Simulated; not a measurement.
Crystal: TiPt.

```
Pt Ti
1.0
     3.19200    0.00000    0.00000
     0.00000    3.19200    0.00000
     0.00000    0.00000    3.19200
Pt Ti
1 1
Direct
  0.00000 0.00000 0.00000
  0.50000 0.50000 0.50000
```

Base run:

```yaml
Program: an electronic-structure code
Functional: PBE
Potentials_or_basis: built-in PAW
Cutoff: "420 eV (not typed: the program's choice for these potentials)"
k_mesh: 8 × 8 × 8
Occupations: fermi-dirac, width 0.05 eV
Spin: no spin polarisation
Hubbard_terms: Pt d U = 4 eV, Ti d U = 4 eV
```

Its results: band gap on the k mesh none (metal or under the smearing width); pressure 7.5 GPa.

**Question.** The run is repeated on the same cell with these changes: hubbard terms from Pt d U = 4 eV, Ti d U = 4 eV to Pt d U = 3 eV, Ti d U = 3 eV. What comes out?

**Answer.** Band gap on the k mesh none (metal or under the smearing width); pressure 4.5 GPa.

Caveats: U without spin polarisation on a metal has little footing; the U is typed as a test and isn't derived for this compound.

Time and hardware: two timed runs behind this (inputs of 2 atoms) took 2.8 s of wall time each, on 2 threads of Arm Neoverse V1. The hosts were shared with other jobs. The program was a development build.
